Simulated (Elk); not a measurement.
Set up this calculation in Elk 11.2.3 (patched build), as the native input.

| Item | Value |
| --- | --- |
| Task | band structure |
| Functional | TB-mBJ |
| Potentials or basis | APW+lo |
| rgkmax | 8 |
| k mesh | 11 × 11 × 11 |
| Occupations | fermi-dirac, width 0.05 eV |
| Spin | no spin polarisation |
| Band path | G-X-W-K-G-L-U-W-L-K |
| Local orbitals added to the species files | ["Mg d"] |
| tasks | [0, 21] |
| Muffin-tin radii | O 1.66, Mg 2.03 bohr |
| gmaxvr | 14 |
| lmaxapw | 9 |
| lmaxo | 8 |
| nrmtscf | 1.5 |
| nempty | 8 |
| epsengy | 1e-05 |
| maxscl | 120 |
| mixtype | 1 |
| beta0 | 0.15 |
| metagga | yes |

MgO:

```
Mg O
1.0
     0.00000    2.09700    2.09700
     2.09700    0.00000    2.09700
     2.09700    2.09700    0.00000
Mg O
1 1
Direct
  0.00000 0.00000 0.00000
  0.50000 0.50000 0.50000
```

The cell is a database's computed one.

One way to write it, as run:

elk.in

```
tasks
  0
  21

xctype
  100 208 12

rgkmax
  8.0

gmaxvr
  14.0

lmaxapw
  9

lmaxo
  8

nrmtscf
  1.5

nempty
  8

epsengy
  1e-05

maxscl
  120

stype
  3

swidth
  0.001837466

mixtype
  1

beta0
  0.15

metagga
  .true.

plot1d
  10 80
  0.0 0.0 0.0
  0.5 0.0 0.5
  0.5 0.25 0.75
  0.375 0.375 0.75
  0.0 0.0 0.0
  0.5 0.5 0.5
  0.625 0.25 0.625
  0.5 0.25 0.75
  0.5 0.5 0.5
  0.375 0.375 0.75

sppath
  './'

avec
  0.00000000000 3.96275831516 3.96275831516
  3.96275831516 0.00000000000 3.96275831516
  3.96275831516 3.96275831516 0.00000000000

atoms
  2
  'Mg.in'
  1
  0.0000000000 0.0000000000 0.0000000000   0.000 0.000 0.000
  'O.in'
  1
  0.5000000000 0.5000000000 0.5000000000   0.000 0.000 0.000

ngridk
  11 11 11
```

Mg.in

```
 'Mg'                                       : spsymb
 'magnesium'                                : spname
  -12.0000                                  : spzn
   44305.30466                              : spmass
  0.577350E-06    2.0300    43.7580    400    : rminsp, rmt, rmaxsp, nrmt
   5                                        : nstsp
   1   0   1   2.00000  T                   : nsp, lsp, ksp, occsp, spcore
   2   0   1   2.00000  F
   2   1   1   2.00000  F
   2   1   2   4.00000  F
   3   0   1   2.00000  F
   1                                        : apword
    0.1500   0  F                           : apwe0, apwdm, apwve
   0                                        : nlx
  5    : nlorb
   0   2                                    : lorbl, lorbord
    0.1500   0  F                           : lorbe0, lorbdm, lorbve
    0.1500   1  F
   1   2                                    : lorbl, lorbord
    0.1500   0  F                           : lorbe0, lorbdm, lorbve
    0.1500   1  F
   0   2                                    : lorbl, lorbord
    0.1500   0  F                           : lorbe0, lorbdm, lorbve
   -2.9139   0  T
   1   2                                    : lorbl, lorbord
    0.1500   0  F                           : lorbe0, lorbdm, lorbve
   -1.7134   0  T
   2   2
    0.3000   0  F
    0.3000   1  F
```

O.in

```
 'O'                                        : spsymb
 'oxygen'                                   : spname
  -8.00000                                  : spzn
   29165.12205                              : spmass
  0.707107E-06    1.6600    30.4661    300    : rminsp, rmt, rmaxsp, nrmt
   4                                        : nstsp
   1   0   1   2.00000  T                   : nsp, lsp, ksp, occsp, spcore
   2   0   1   2.00000  F
   2   1   1   2.00000  F
   2   1   2   2.00000  F
   1                                        : apword
    0.1500   0  F                           : apwe0, apwdm, apwve
   0                                        : nlx
   3                                        : nlorb
   0   2                                    : lorbl, lorbord
    0.1500   0  F                           : lorbe0, lorbdm, lorbve
    0.1500   1  F
   1   2                                    : lorbl, lorbord
    0.1500   0  F                           : lorbe0, lorbdm, lorbve
    0.1500   1  F
   0   2                                    : lorbl, lorbord
    0.1500   0  F                           : lorbe0, lorbdm, lorbve
   -0.8727   0  T
```

Potentials or basis: APW+lo.

Command:

```bash
$ OMP_NUM_THREADS=2 elk
```

It gave:

```json
{
 "Band gap on the k mesh": "7.16 eV, direct",
 "Band gap along the path": "7.16 eV, direct"
}
```

Caveat: this is a model potential without an energy functional, so only levels have meaning.

Run time: 48 s on 2 threads of Arm Neoverse V2, on a shared host, peak memory 0.11 GiB.
